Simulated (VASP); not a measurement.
# Compounds in the rock-salt structure: density of states

PBE, VASP 6.6.1. Cutoff, mesh and other numerical settings are chosen for each system.

| System | k mesh | Gap on the mesh (eV) |
|---|---|---|
| LiH | 34 × 34 × 34 | 3.015 |
| NaH | 23 × 23 × 23 | 3.758 |
| NaF | 30 × 30 × 30 | 6.283 |
| MgS | 27 × 27 × 27 | 2.789 |
| CaS | 24 × 24 × 24 | 2.346 |
| BaS | 18 × 18 × 18 | 2.107 |
| LiCl | 27 × 27 × 27 | 6.329 |
| MgSe | 20 × 20 × 20 | 1.801 |
| PbSe | 18 × 18 × 18 | 0.292 |
| KBr | 21 × 21 × 21 | 4.434 |
| PbTe | 17 × 17 × 17 | 0.787 |

Limits: Spin-orbit coupling is left out, which matters most with heavy elements.

## Input for MgS

INCAR.step1:
```
GGA = PE
ISMEAR = 0
SIGMA = 0.03
LWAVE = F
LCHARG = T
NBANDS = 20
PREC = Accurate
LASPH = T
LREAL = F
ALGO = Normal
EDIFF = 1E-6
NELM = 120
GGA_COMPAT = F
ENCUT = 520
EFERMI = MIDGAP
```

INCAR.step2:
```
GGA = PE
ISMEAR = -5
LWAVE = F
LCHARG = F
NBANDS = 20
PREC = Accurate
LASPH = T
LREAL = F
ALGO = Normal
EDIFF = 1E-6
NELM = 120
GGA_COMPAT = F
ENCUT = 520
EFERMI = MIDGAP
NEDOS = 4001
LORBIT = 11
EMIN = -11.7799
EMAX = 13.2201
ICHARG = 11
```

KPOINTS.step1:
```
k-points
0
Gamma
  7 7 7
```

KPOINTS.step2:
```
Automatic mesh
0
Gamma
  27 27 27
  0 0 0
```

POSCAR:
```
MgS
1.0
    0.0000000000      2.6016500000      2.6016500000
    2.6016500000      0.0000000000      2.6016500000
    2.6016500000      2.6016500000      0.0000000000
S Mg
1 1
Direct
    0.5000000000      0.5000000000      0.5000000000
    0.0000000000      0.0000000000      0.0000000000
```

Commands (each step's output is kept before the next begins):
```
cat potpaw_PBE.64/S/POTCAR potpaw_PBE.64/Mg/POTCAR > POTCAR
cp INCAR.step1 INCAR
cp KPOINTS.step1 KPOINTS
mpirun -np 1 vasp_std > vasp.out
cp INCAR.step2 INCAR
cp KPOINTS.step2 KPOINTS
mpirun -np 1 vasp_std > vasp.out
```

Timing: 11 timed runs behind this (inputs of 2 atoms) took 48 s to 3.6 min of wall time each (median 2.1 min), on 1 to 2 MPI ranks of various AMD EPYC and Intel Xeon processors. The hosts were shared, so the times are rough.
